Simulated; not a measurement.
# MgS3 (Pmm2): further runs

The runs below take MgS3 through single point, with PBEsol.

Everything below comes from runs of the program. Logs are shortened: lines on timing, memory, paths and dates and some standing lists are left out, and cuts for length are marked.

## Step 1: The crystal as given

It takes space group Pmm2 (No. 25, orthorhombic). Conventional cell: a = 4.231 Å, b = 4.830 Å, c = 3.664 Å, α = 90.00°, β = 90.00°, γ = 90.00°. Around S (site symmetry mm2) lie 2 S at 2.44 Å and 2 Mg at 2.69 Å. S (site symmetry mm2) is surrounded by 2 S at 2.25 Å and 2 Mg at 2.56 Å. S (site symmetry mm2) has 4 S at 2.25 to 2.44 Å as nearest neighbours. Around Mg (site symmetry mm2) lie 6 S at 2.56 to 2.91 Å.

The cell comes from a database or a generator and needn't be the stable form of this composition.

## Step 2: Single point, PBEsol, 17.60 Å³/atom (volume scaled by 0.94)

Input file input.yaml:

```yaml
crystal:
  lattice:
    - [4.1442703562, 0.0, 0.0]
    - [0.0, 4.7318374381, 0.0]
    - [0.0, 0.0, 3.5896295831]
  atoms:
    - { symbol: S, position: [0.5, 0.5, 0.65472022] }
    - { symbol: S, position: [0.0, 0.0, 0.34525177] }
    - { symbol: S, position: [0.5, 0.0, 0.55686382] }
    - { symbol: Mg, position: [0.0, 0.5, 0.10983519] }
kpoints:
  mp_grid: { grid: [6, 6, 7] }
scf:
  occupations: { method: fermi_dirac, width: 0.05 }
hamiltonian:
  xc: pbesol
  pseudopotentials: { kind: all_electron, lapw: { basis_error: 0.001 } }
output:
  forces: true
  stress: true
  eigenvalues: true
```

Potentials or basis: all-electron LAPW, scalar-relativistic.

On the command line:

```bash
dft run input.yaml --threads 2 --pin off --max-ram 8192MiB --backend cpu --events-out ev --progress --plain --runs-dir out
```

Output:

```text
Warning: RAYON_NUM_THREADS=2 ignored (pool sized by the plan → 2); use --threads N
LAPW: plane waves up to 7.990 Å⁻¹, error target 1.0e-3 eV per atom; small_component_spin mean_spin; Mg in spheres of 1.184 Å, 10 of its electrons in bands, Dirac shells []; S in spheres of 1.103 Å, 14 of its electrons in bands, Dirac shells [] (how accurate: hamiltonian.pseudopotentials.lapw.basis_error, Limitations)
Engine: dft, aarch64-unknown-linux-gnu
Pseudopotentials: kind: all_electron
Pseudopotential: S, LAPW, valence charge 14, lapw/all_electron/scalar/gaussian/S, Koelling and Harmon's equation, gaussian nucleus
Pseudopotential: Mg, LAPW, valence charge 10, lapw/all_electron/scalar/gaussian/Mg, Koelling and Harmon's equation, gaussian nucleus
Functional definition: PBEsol
  exchange = pbesol_x
  correlation = pbesol_c
Crystal: 4 atoms, lattice volume = 70.393 Å³
Basis set: ecut = 243.2559128177777 eV, 583 PW (Γ), exchange–correlation at level 2
Bands: 32, of which v1, the nominal top of the filled ones, is band 26 counted from 1 (25 counted from 0)
Symmetry: 4 space group operations
Space group: Pmm2 (ITA 25), of the structure as read, at distance tolerance 4.1e-5 Å
k-points: 64 of 252 (time reversal used)
Non-local potential: S, projectors of the file, none
Non-local potential: Mg, projectors of the file, none
Initial density: superposition of atomic densities (chi_scale 0.1, normalization cell, long waves kept (reshape's long-wave potential 0.03 eV rms))
Initial wavefunctions: plane waves of lowest kinetic energy (no species holds an atomic orbital)
Functional: x = pbesol(κ = 0.804, μ = 0.12345679012345678), c = pbesol(β = 0.046)
iter 1 solved again at ethr=1.83e-3 eV; its pass at ethr=1.00e-1 eV (dr2=9.53e-1 eV) is discarded
SCF iter   1: F=—  HF=-37978.628993 eV  |F-HF|=—  |Δ(HF+E_count)|=         —  Δρ=3.27e-2  dr2=9.53e-1  ethr=1.83e-3  ⟨swp⟩=2.0  Hψ=14481  notcnv=0
preconditioner: auto → Resta (q_TF=auto, 2.594 Å⁻¹)  ε∞=4.1  [insulator: Δε(μ)=1.513 eV  Ē_g=11.165 eV  σ=0.050 eV  W_gap=1.00  n_scr=18 (ndim 8)  ℏωp=19.8 eV  f_vac=0.000  D(μ)=0.00/eV (n_scr^D=0)  ε∞_Penn≈4.1]
SCF iter   2: F=—  HF=-37978.372784 eV  |F-HF|=—  |Δ(HF+E_count)|=   2.56e-1  Δρ=1.77e-2  dr2=2.66e-1  ethr=1.83e-3  ⟨swp⟩=2.0  Hψ=5761  notcnv=0
SCF iter   3: F=—  HF=-37978.311415 eV  |F-HF|=—  |Δ(HF+E_count)|=   6.14e-2  Δρ=5.50e-3  dr2=3.17e-2  ethr=5.11e-4  ⟨swp⟩=2.2  Hψ=5772  notcnv=0
iter 4 solved again at ethr=3.09e-6 eV; its pass at ethr=6.09e-5 eV (dr2=1.60e-3 eV) is discarded
SCF iter   4: F=—  HF=-37978.308327 eV  |F-HF|=—  |Δ(HF+E_count)|=         —  Δρ=1.26e-3  dr2=1.60e-3  ethr=3.09e-6  ⟨swp⟩=2.0  Hψ=9908  notcnv=0
the basis was enlarged: its passes take 578.1 KiB over the memory plan, 2 of 2 planned eigensolver slots
SCF iter   5: F=—  HF=-37978.308453 eV  |F-HF|=—  |Δ(HF+E_count)|=   1.26e-4  Δρ=2.44e-4  dr2=4.39e-5  ethr=3.07e-6  ⟨swp⟩=3.0  Hψ=5791  notcnv=0
SCF iter   6: F=—  HF=-37978.308455 eV  |F-HF|=—  |Δ(HF+E_count)|=   2.57e-6  Δρ=7.74e-5  dr2=6.21e-6  ethr=8.44e-8  ⟨swp⟩=2.8  Hψ=5446  notcnv=0
SCF iter   7: F=—  HF=-37978.308455 eV  |F-HF|=—  |Δ(HF+E_count)|=   4.07e-7  Δρ=1.87e-5  dr2=4.22e-7  ethr=1.19e-8  ⟨swp⟩=3.0  Hψ=5602  notcnv=0
SCF iter   8: F=-37978.308455 eV  HF=-37978.308455 eV  |F-HF|=3.74e-9  |Δ(HF+E_count)|=   8.43e-8  Δρ=7.21e-6  dr2=4.37e-8  ethr=8.11e-10  ⟨swp⟩=3.0  Hψ=5664  notcnv=0
SCF 1 converged in 8 iterations: F = -37978.308455 eV  dr2 = 4.37e-8
SCF converged after 8 iterations
Free energy (F): -37978.308455 eV
Harris-Foulkes:  -37978.308455 eV  (|F-HF|=3.74e-9)
Internal energy: -37978.308455 eV  (E = F + TS)
E sigma→0 (E₀):  -37978.308455 eV
Entropy (-TS):   -0.000000 eV (-0.000 meV/atom)
Fermi energy:    8.984514 eV
--- Per-component energies (eV) ---
  E_band       = -4050.861840
  E_kinetic    = 38122.722090
  E_xc         = -2478.234754
  E_electrostatic = -73622.795792  (all electrons and nuclei)
  E_smearing   = -0.000000  (= −TS)
  E_closure    = 0.000000  (closes the sum)
  E_atoms      = -37961.421622  (free atoms, spherical and without spin; not in F)
  Σ components = -37978.308455   (vs F -37978.308455, Δ=0.00e0)
  Basis errors (estimates in eV, not in F): energy 5.6e-4 per atom: plane waves 5.2e-4 (3.1e-4 summed), levels above the bands 6.9e-51, relativity 5.6e-9, radial functions 3.2e-5, core shells 1.0e-10; eigenvalues (radial functions only) 1.7e-6; not estimated: angular momenta, meshes, grids; target (lapw.basis_error) 1.0e-3; muffin-tin radii Mg 1.184 Å, S 1.103 Å
--- Forces (eV/Å), atoms counted from 1 ---
  atom   1  S      0.00000000    -0.00000000    -0.04017650
  atom   2  S      0.00000000     0.00000000    -0.05814819
  atom   3  S     -0.00000000    -0.00000000     0.19451315
  atom   4  Mg     0.00000000     0.00000000    -0.09618298
  max |Σ_I F_I| component: 5.48e-6 eV/Å
--- Stress (GPa, compression-positive) ---
        3.875899      -0.000000       0.000000
       -0.000000       3.794827      -0.000000
        0.000000      -0.000000       1.381249
  P = ⅓ Tr σ = 3.0173 GPa (30.173 kbar)
--- Band table (eV; the first three rows and the last of 64) ---
  k-point 0: bands = ["-197.7906", "-197.2221", "-196.9974", "-142.9499", "-142.9047", "-142.7371", "-142.4190", "-142.2207", "-142.2072", "-142.1769", "-142.0093", "-141.9883", "-67.3384", "-34.2969", "-34.2847", "-34.2737", "-8.2402", "-4.1172", "-1.0516", "0.7524", "0.8174", "5.5251", "5.9071", "5.9451", "6.3154", "8.0592", "9.8717", "12.5496", "12.5996", "12.7140", "13.5598", "15.2706"]
  k-point 1: bands = ["-197.7906", "-197.2221", "-196.9974", "-142.9499", "-142.9047", "-142.7371", "-142.4190", "-142.2207", "-142.2072", "-142.1769", "-142.0093", "-141.9883", "-67.3383", "-34.2978", "-34.2846", "-34.2736", "-8.1515", "-4.0993", "-1.0475", "0.8223", "0.9075", "4.4737", "5.8922", "5.9449", "6.5678", "7.7512", "10.3765", "11.9758", "12.4045", "12.8787", "14.1356", "15.4675"]
  k-point 2: bands = ["-197.7906", "-197.2221", "-196.9974", "-142.9499", "-142.9047", "-142.7371", "-142.4190", "-142.2207", "-142.2072", "-142.1769", "-142.0093", "-141.9883", "-67.3383", "-34.2996", "-34.2844", "-34.2735", "-7.9338", "-4.0884", "-1.0359", "0.9894", "1.1294", "3.3764", "5.7308", "5.7929", "6.0207", "7.4786", "11.0077", "11.2191", "11.9865", "13.3214", "14.5728", "15.1834"]
  k-point 63: bands = ["-197.7906", "-197.2221", "-196.9974", "-142.9499", "-142.9047", "-142.7371", "-142.4190", "-142.2207", "-142.2072", "-142.1769", "-142.0093", "-141.9883", "-67.3382", "-34.3009", "-34.2850", "-34.2736", "-5.7481", "-5.2469", "-4.5931", "2.7867", "2.9810", "3.0600", "3.7164", "5.5057", "7.3917", "7.6651", "10.3244", "10.4869", "11.9275", "15.1033", "15.8122", "15.8193"]
```

It took 26 s on 2 threads of Arm Neoverse V2, shared host; peak memory 0.4 GiB.

Results:

* Free energy: -37978.3085 eV
* Pressure: 3.0 GPa
* Largest force: 0.195 eV/Å

## Step 3: Single point, PBEsol, 17.97 Å³/atom (volume scaled by 0.96)

Changes to input.yaml since step 2:

```diff
@@ -2,5 +2,5 @@
   lattice:
-    - [4.1442703562, 0.0, 0.0]
-    - [0.0, 4.7318374381, 0.0]
-    - [0.0, 0.0, 3.5896295831]
+    - [4.1734563203, 0.0, 0.0]
+    - [0.0, 4.7651613348, 0.0]
+    - [0.0, 0.0, 3.6149094976]
   atoms:
```

Potentials or basis: all-electron LAPW, scalar-relativistic.

On the command line:

```bash
dft run input.yaml --threads 2 --pin off --max-ram 8192MiB --backend cpu --events-out ev --progress --plain --runs-dir out
```

It took 26 s on 2 threads of Arm Neoverse V2, shared host; peak memory 0.4 GiB.

It converged, with:

```yaml
Free_energy: -37978.3282 eV
Pressure: 1.2 GPa
Largest_force: 0.136 eV/Å
```

## Step 4: Single point, PBEsol, 18.35 Å³/atom (volume scaled by 0.98)

Changes to input.yaml since step 3:

```diff
@@ -2,5 +2,5 @@
   lattice:
-    - [4.1734563203, 0.0, 0.0]
-    - [0.0, 4.7651613348, 0.0]
-    - [0.0, 0.0, 3.6149094976]
+    - [4.2022396873, 0.0, 0.0]
+    - [0.0, 4.798025555, 0.0]
+    - [0.0, 0.0, 3.6398406957]
   atoms:
```

On the command line:

```bash
dft run input.yaml --threads 2 --pin off --max-ram 8192MiB --backend cpu --events-out ev --progress --plain --runs-dir out
```

Run time: 26 s. Hardware: 2 threads of Arm Neoverse V2, shared host; peak memory 0.4 GiB.

The run converged. Its results:

```yaml
Free_energy: -37978.3322 eV
Pressure: -0.4 GPa
Largest_force: 0.081 eV/Å
```

## Step 5: Single point, PBEsol, 18.72 Å³/atom

Changes to input.yaml since step 4:

```diff
@@ -2,5 +2,5 @@
   lattice:
-    - [4.2022396873, 0.0, 0.0]
-    - [0.0, 4.798025555, 0.0]
-    - [0.0, 0.0, 3.6398406957]
+    - [4.23063406, 0.0, 0.0]
+    - [0.0, 4.83044563, 0.0]
+    - [0.0, 0.0, 3.66443496]
   atoms:
```

On the command line:

```bash
dft run input.yaml --threads 2 --pin off --max-ram 8192MiB --backend cpu --events-out ev --progress --plain --runs-dir out
```

Wall time 26 s (2 threads of Arm Neoverse V2, shared host); peak memory 0.4 GiB.

It converged, with:

- Free energy: -37978.3220 eV
- Pressure: -1.8 GPa
- Largest force: 0.058 eV/Å

## Step 6: Single point, PBEsol, 19.10 Å³/atom (volume scaled by 1.02)

Changes to input.yaml since step 5:

```diff
@@ -2,5 +2,5 @@
   lattice:
-    - [4.23063406, 0.0, 0.0]
-    - [0.0, 4.83044563, 0.0]
-    - [0.0, 0.0, 3.66443496]
+    - [4.2586523206, 0.0, 0.0]
+    - [0.0, 4.8624362685, 0.0]
+    - [0.0, 0.0, 3.6887034484]
   atoms:
```

Potentials or basis: all-electron LAPW, scalar-relativistic.

On the command line:

```bash
dft run input.yaml --threads 2 --pin off --max-ram 8192MiB --backend cpu --events-out ev --progress --plain --runs-dir out
```

It took 26 s on 2 threads of Arm Neoverse V2, shared host; peak memory 0.4 GiB.

Results (log left out):

```
Free energy   : -37978.2991 eV
Pressure      : -3.1 GPa
Largest force : 0.062 eV/Å
```

## Step 7: Single point, PBEsol, 19.47 Å³/atom (volume scaled by 1.04)

Changes to input.yaml since step 6:

```diff
@@ -2,5 +2,5 @@
   lattice:
-    - [4.2586523206, 0.0, 0.0]
-    - [0.0, 4.8624362685, 0.0]
-    - [0.0, 0.0, 3.6887034484]
+    - [4.286306682, 0.0, 0.0]
+    - [0.0, 4.8940114147, 0.0]
+    - [0.0, 0.0, 3.7126567394]
   atoms:
```

On the command line:

```bash
dft run input.yaml --threads 2 --pin off --max-ram 8192MiB --backend cpu --events-out ev --progress --plain --runs-dir out
```

Run time: 28 s. Hardware: 2 threads of Arm Neoverse V2, shared host; peak memory 0.4 GiB.

Results (log left out):

| Item | Value |
| --- | --- |
| Free energy | -37978.2646 eV |
| Pressure | -4.3 GPa |
| Largest force | 0.087 eV/Å |

## Step 8: Single point, PBEsol, 19.84 Å³/atom (volume scaled by 1.06)

Changes to input.yaml since step 7:

```diff
@@ -2,5 +2,5 @@
   lattice:
-    - [4.286306682, 0.0, 0.0]
-    - [0.0, 4.8940114147, 0.0]
-    - [0.0, 0.0, 3.7126567394]
+    - [4.3136087346, 0.0, 0.0]
+    - [0.0, 4.9251843024, 0.0]
+    - [0.0, 0.0, 3.7363048721]
   atoms:
```

On the command line:

```bash
dft run input.yaml --threads 2 --pin off --max-ram 8192MiB --backend cpu --events-out ev --progress --plain --runs-dir out
```

Run time: 28 s. Hardware: 2 threads of Arm Neoverse V2, shared host; peak memory 0.4 GiB.

Results (log left out):

```yaml
Free_energy: -37978.2198 eV
Pressure: -5.3 GPa
Largest_force: 0.110 eV/Å
```

## Step 9: The reference run

An earlier run on the cell as given: functional PBEsol; potentials or basis all-electron LAPW, scalar-relativistic; cutoff 233 eV (chosen from the basis error); basis error allowed 0.001 eV/atom; k mesh 6 × 6 × 7; occupations fermi-dirac, width 0.05 eV; no spin polarisation.

- Pressure: -1.8 GPa
- Largest force: 0.058 eV/Å
- Loewdin charges: S -0.68, -0.45, +0.07; Mg +1.41 e
